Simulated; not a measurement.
ZrB2: the effect of functional

ZrB2:

```
Zr B
1.0
     3.17000    0.00000    0.00000
    -1.58500    2.74530    0.00000
     0.00000    0.00000    3.53300
Zr B
1 2
Direct
  0.00000 0.00000 0.00000
  0.66667 0.33333 0.50000
  0.33333 0.66667 0.50000
```

Alike in all runs:

* Program: an electronic-structure code
* Task: band structure
* Potentials or basis: all-electron LAPW, scalar-relativistic
* Basis error allowed: 0.002 eV/atom
* k mesh: 10 × 10 × 8
* Occupations: fermi-dirac, width 0.05 eV
* Spin: no spin polarisation

Q: One run gave: pressure -4.1 GPa. Which functional did it use?
A. PBEsol
B. LDA
C. PBE
D. r2SCAN

A: A.

```tsv
functional	cutoff	pressure (GPa)
PBEsol	255 eV (chosen from the basis error)	-4.1
LDA	258 eV (chosen from the basis error)	-8.8
r2SCAN	255 eV (chosen from the basis error)	0.8
PBE	255 eV (chosen from the basis error)	0.8
```

Timing: 4 timed runs behind this (inputs of 3 atoms) took 2.6 to 2.9 s of wall time each, on 2 threads of AMD EPYC 9R45 (Zen 5). The hosts were shared, so the times are rough. The program was a development build.
